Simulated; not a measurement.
Input of a run:

Contents of input.yaml:

```yaml
crystal:
  lattice:
    - [4.2921, 0.0, 0.0]
    - [0.0, 4.2921, 0.0]
    - [0.0, 0.0, 4.2921]
  atoms:
    - { symbol: Yb, position: [0.0, 0.0, 0.0], spin: 1.0 }
    - { symbol: Al, position: [0.5, 0.0, 0.5] }
    - { symbol: Al, position: [0.5, 0.5, 0.0] }
    - { symbol: Al, position: [0.0, 0.5, 0.5] }
hamiltonian:
  xc: pbe
  pseudopotentials: { kind: paw }
magnetization:
  spin_polarized: true
kpoints:
  mp_grid: { grid: [6, 6, 6] }
scf:
  occupations: { method: gaussian, width: 0.017 }
output:
  forces: true
  stress: true
  eigenvalues: true
```

Potentials or basis: built-in PAW.

Command:

```sh
$ dft run input.yaml --threads 2 --pin off --max-ram 5632MiB --backend cpu --events-out ev --progress --plain --runs-dir out
```

What does it give for the absolute moment?

0.00 μB per cell.

Predict the pressure.

-2.8 GPa.

Caveat: spin-orbit coupling is left out, which moves the levels of the heavy elements; without U or exact exchange the f levels are misplaced, which can close gaps and shift moments and volumes; the starting moments weren't kept. The state reached can hang on the start; a lower one may exist.

Cost: a run of the PBE single point behind this (4 atoms in its input) took 3.5 s on 2 threads of Arm Neoverse V1, with a peak memory of 0.37 GiB. The host was shared with other jobs. The program was a development build.
